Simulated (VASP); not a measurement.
A run of VASP 6.6.1:

INCAR

```
PREC = Accurate
ENCUT = 520
EDIFF = 1E-7
ISMEAR = -1
SIGMA = 0.05
LREAL = F
LASPH = T
NELM = 100
ALGO = Normal
ISIF = 2
LWAVE = F
LCHARG = F
GGA = PS
NBANDS = 26
```

Contents of KPOINTS:

```
Automatic mesh
0
Gamma
  9 9 5
```

POSCAR

```
ZnCdO2
1.0
    3.4464314246      0.0000000000      0.0000000000
   -1.7232157123      2.9846971661      0.0000000000
    0.0000000000      0.0000000000      5.7052660000
Cd Zn O
1 1 2
Direct
    0.6629600000      0.3398120000      0.4871420000
   -0.0102050000     -0.0086690000      1.0011530000
   -0.0014960000     -0.0115300000      0.6451140000
    0.6546410000      0.3339500000      0.1037700000
```

Potentials or basis: VASP PAW PBE potentials, release 64 (Cd, Zn, O).

Command:

```console
$ cat potpaw_PBE.64/Cd/POTCAR potpaw_PBE.64/Zn/POTCAR potpaw_PBE.64/O/POTCAR > POTCAR
$ mpirun -np 1 vasp_std > vasp.out
```

Hardware: 1 thread of Intel(R) Xeon(R) 6975P-C (Granite Rapids) (shared host).

**Question.** Estimate the wall time of this run.

**Answer.** Wall time 2.7 min on 1 thread of Intel(R) Xeon(R) 6975P-C (Granite Rapids) (shared host), peak memory 0.41 GiB. Counts: scf iterations 16, k points 203.
